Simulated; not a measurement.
## AlH3O3: ¹⁷O NMR of the central transition

Cell: a Materials Project structure (computed, not necessarily an observed phase), atoms as given.

Space group P-1 (No. 2); a = 5.0629, b = 5.1467, c = 5.5966 Å, α = 64.62°, β = 64.61°, γ = 61.44°.

```csv
site,Wyckoff,site symmetry,x,y,z
Al,2i,1,0.3252,0.3331,0.0067
H3,2i,1,0.4975,0.8462,0.4053
H5,2i,1,0.1527,0.6253,0.3668
H7,2i,1,0.8930,0.1361,0.2286
O9,2i,1,0.5659,0.9362,0.2075
O11,2i,1,0.3123,0.5543,0.2093
O13,2i,1,0.9198,0.3138,0.2232
```

One atom of each set is listed.

Method: Kohn–Sham DFT, PBEsol, plane waves and PAW, scalar-relativistic, 420 eV cutoff, Γ-centred 5×5×4 k-points, Fermi–Dirac smearing 0.02 eV.

¹⁷O has I = 5/2 and Q = -25.58 mb (Pyykkö 2018); at 21.1 T its Larmor frequency is ν₀ = 121.8 MHz. Only the quadrupole interaction is simulated: positions count from each site's isotropic chemical shift, and J coupling is left out, as are shift anisotropy and dipolar coupling, which fast spinning averages.

Task: What does the ¹⁷O spectrum (fast magic-angle spinning) show for each site?

Result: 

```tsv
site	first shell	C_Q (MHz)	η	P_Q (MHz)	δ_QIS (ppm)	breadth (kHz)
O9	1 H at 0.97 Å, 2 Al at 1.94–1.95 Å	-7.18	0.50	7.47	-22.5	6.38
O11	1 H at 0.97 Å, 2 Al at 1.89–1.92 Å	-7.88	0.56	8.28	-27.7	7.82
O13	1 H at 0.97 Å, 2 Al at 1.91–1.93 Å	-6.97	0.34	7.10	-20.4	5.72
```

δ_QIS = −(ν_Q²/30ν₀²)[I(I+1) − 3/4](1 + η²/3) × 10⁶ ppm with ν_Q = 3|C_Q|/[2I(2I−1)]; it falls as 1/B₀² in ppm, and the breadth as 1/B₀ in kHz.

At O9, O11 and O13 V_zz points along its shortest bond, to H (within 7°) in each case.

At this cell the principal stresses reach 5 GPa in size with PBEsol, which can matter for small gradients. The largest force is 0.6 eV/Å, so the atoms aren't at the calculated equilibrium and relaxing them would move these values.

The run took 20 s of wall time (20 s of CPU time) and 0.45 GiB at its peak, on 1 thread of Arm Neoverse V1 (aarch64; 8 cores open to the job, memory cap 2.5 GiB, no GPU), a shared host with a load of 0.6 a core.
